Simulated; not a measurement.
InAs under pressure: fit and missing row

InAs, P6_3mc, a = 4.295 Å, c = 7.058 Å. This isn't the usual stable structure of the compound. The program: PBEsol, PAW, 420 eV, Γ-centred 12×12×6 mesh on 4 atoms, Gaussian smearing 0.10 eV; no spin polarisation. Cell and atoms are relaxed at each pressure, and no other structure is tried; the real crystal is known to change phase within this range, so the rows at high pressure are metastable.

| V (Å³/atom) | P (GPa) |
| --- | --- |
| 19.222 | 49.99 |
| 21.917 | 25.00 |
| ? | 11.99 |
| 26.478 | 4.00 |
| 27.696 | 1.00 |
| 28.182 | -0.01 |
| 28.716 | -1.00 |

Problem. Take V0 = 28.182 Å³/atom, count pressures from its P0 = -0.01 GPa, fit the third-order Birch–Murnaghan form to the other rows, and predict the missing volume.

Solution. With the Eulerian strain f = ½[(V0/V)^(2/3) − 1] and y = (P − P0)/[3f(1 + 2f)^(5/2)], the form is the line y = B0 + 1.5 B0 (B0′ − 4) f. Rows (f, y): 0.14529, 60.6; 0.09124, 60.1; 0.02123, 56.7; 0.00583, 56.1; -0.00622, 54.7. Means f = 0.05147, y = 57.640; Σ(Δf)² = 0.01671, ΣΔfΔy = 0.6439; the slope is their ratio. y = 55.66 + 38.53 f GPa, so B0 = 55.7 GPa and B0′ = 4 + 2 × (38.53)/(3 × 55.66) = 4.46. P = 11.99 GPa is met at f = 0.05369 (y = 57.73), so V = V0 (1 + 2f)^(−3/2) = 24.184 Å³/atom. The run gave 24.214 Å³/atom, so the fit is 0.030 Å³/atom too low, within the rms miss on the fitted rows (0.031 Å³/atom). With a term in f² added B0′ becomes 4.95, so this figure hangs on the form.

The mesh isn't the same in all rows (12×12×6, 12×12×8).

1 further run of this set didn't finish or converge.

Run times: 10 of the runs behind this (inputs of 4 atoms) took 27 s to 2.5 min of wall time each (median 94 s), on one thread of AMD EPYC 7R43 (Zen 3). Of these: PBEsol cell relaxation, 1.7 min. Launch command: `dft run input.yaml --threads 1 --pin off --max-ram 2560MiB --backend cpu --events-out ev --progress --plain --runs-dir out`. The hosts were shared with other jobs. The program was a development build.
